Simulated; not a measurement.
# Relaxing Na₂H₆Pt

Theory: DFT PBE, scalar-relativistic, plane waves, PAW.

The start is a database structure of Na₂H₆Pt, space group Fm-3m (No. 225).

The final relaxation ran on this input, with the default PAW datasets:

```yaml
crystal:
  lattice:
    - [0.0, 3.62931595, 3.62931595]
    - [3.62931595, 0.0, 3.62931595]
    - [3.62931595, 3.62931595, 0.0]
  atoms:
    - { symbol: Na, position: [0.75, 0.75, 0.75] }
    - { symbol: Na, position: [0.25, 0.25, 0.25] }
    - { symbol: H, position: [0.77446435, 0.77446435, 0.22553565] }
    - { symbol: H, position: [0.22553565, 0.77446435, 0.22553565] }
    - { symbol: H, position: [0.77446435, 0.22553565, 0.22553565] }
    - { symbol: H, position: [0.22553565, 0.22553565, 0.77446435] }
    - { symbol: H, position: [0.77446435, 0.22553565, 0.77446435] }
    - { symbol: H, position: [0.22553565, 0.77446435, 0.77446435] }
    - { symbol: Pt, position: [0.0, 0.0, 0.0] }
basis:
  ecutwfc: 420
kpoints:
  mp_grid: { grid: [6, 6, 6] }
hamiltonian:
  xc: pbe
scf:
  occupations: { method: gaussian, width: 0.02 }
output:
  forces: true
  stress: true
  eigenvalues: true
relax:
  adjacent_minimum: "off"
  f_tol: 0.01
  max_steps: 80
  cell: { stress_tol: 0.05 }
```

Launched as:

```bash
dft run input.yaml --threads 1 --pin off --max-ram 2560MiB --backend cpu --events-out ev --progress --plain --runs-dir out
```

The run took 9.1 s on 1 thread of Arm Neoverse V2 (shared host), peak memory 0.37 GiB.

The program printed at the end:

```
SCF converged after 6 iterations
Free energy (F): -15594.334555 eV
Harris-Foulkes:  -15594.334555 eV  (|F-HF|=1.64e-10)
Internal energy: -15594.334555 eV  (E = F + TS)
E sigma→0 (E₀):  -15594.334555 eV
Fermi energy:    3.913451 eV
--- Per-component energies (eV) ---
  E_band       = -906.600798
  E_kinetic    = 958.999809
  E_local      = -5819.427487  (includes V_loc(G=0)·N_el)
  E_nonlocal   = 432.322247
  E_hartree    = 2183.218616
  E_xc         = -395.746996
  E_vxc        = -475.393925  (∫ρ·V_xc dr)
  E_paw        = -9981.326469  (= ΣΔE_a)
  E_vpaw       = -369.531725  (= ΣTr[D̂ρ^β])
  E_aug_tail   = -0.007501  (compensation charges beyond the density's cutoff)
  E_ewald      = -2972.366773
  E_smearing   =  0.000000  (= −TS)
  E_closure    =  0.000000  (closes the sum)
  Σ components = -15594.334555   (vs F -15594.334555, Δ=0.00e0)
--- Forces (eV/Å), atoms counted from 1 ---
  atom   1  Na     0.00000000     0.00000000     0.00000000
  atom   2  Na     0.00000000     0.00000000     0.00000000
  atom   3  H      0.00000000     0.00000000     0.00031991
  atom   4  H      0.00000000    -0.00031991     0.00000000
  atom   5  H     -0.00031991     0.00000000     0.00000000
  atom   6  H      0.00000000     0.00000000    -0.00031991
  atom   7  H      0.00000000     0.00031991     0.00000000
  atom   8  H      0.00031991     0.00000000     0.00000000
  atom   9  Pt     0.00000000     0.00000000     0.00000000
  max |Σ_I F_I| component: 2.33e-18 eV/Å
--- Stress (GPa, compression-positive) ---
        0.007090       0.000000       0.000000
        0.000000       0.007090       0.000000
        0.000000       0.000000       0.007090
  P = ⅓ Tr σ = 0.0071 GPa (0.071 kbar)
--- Relaxed structure (3 steps of the walk, 3 accepted, 1 SCFs on fresh bases) ---
  F+E_penalty+E_count = -15594.33455533 eV   max|allowed force component| = 3.199e-4 eV/Å   (the final SCF, on the basis selected at the relaxed cell)
  cell:  # Å, volume = 99.6244 Å³
    - [0.000000, 3.679413, 3.679413]
    - [3.679413, 0.000000, 3.679413]
    - [3.679413, 3.679413, 0.000000]
  atoms:
    - { symbol: Na, position: [0.750000, 0.750000, 0.750000] }
    - { symbol: Na, position: [0.250000, 0.250000, 0.250000] }
    - { symbol: H, position: [0.775967, 0.775967, 0.224033] }
    - { symbol: H, position: [0.224033, 0.775967, 0.224033] }
    - { symbol: H, position: [0.775967, 0.224033, 0.224033] }
    - { symbol: H, position: [0.224033, 0.224033, 0.775967] }
    - { symbol: H, position: [0.775967, 0.224033, 0.775967] }
    - { symbol: H, position: [0.224033, 0.775967, 0.775967] }
    - { symbol: Pt, position: [0.000000, 0.000000, 0.000000] }
```

Total energies depend on the potentials used, so only differences within one code and one set of settings carry meaning.

The result has space group Fm-3m (No. 225). Around Na lie 12 H at 2.61 Å; H is coordinated by 1 Pt at 1.65 Å; Pt is coordinated by 6 H at 1.65 Å.

Against the elements it lies at -0.361 eV/atom. The zero of energy is the elements' standard structures at the same level (H₂ as a molecule); no fitted shifts are applied.

Spin–orbit coupling is left out.

Symmetry constrained the relaxation, so the result can be a saddle point.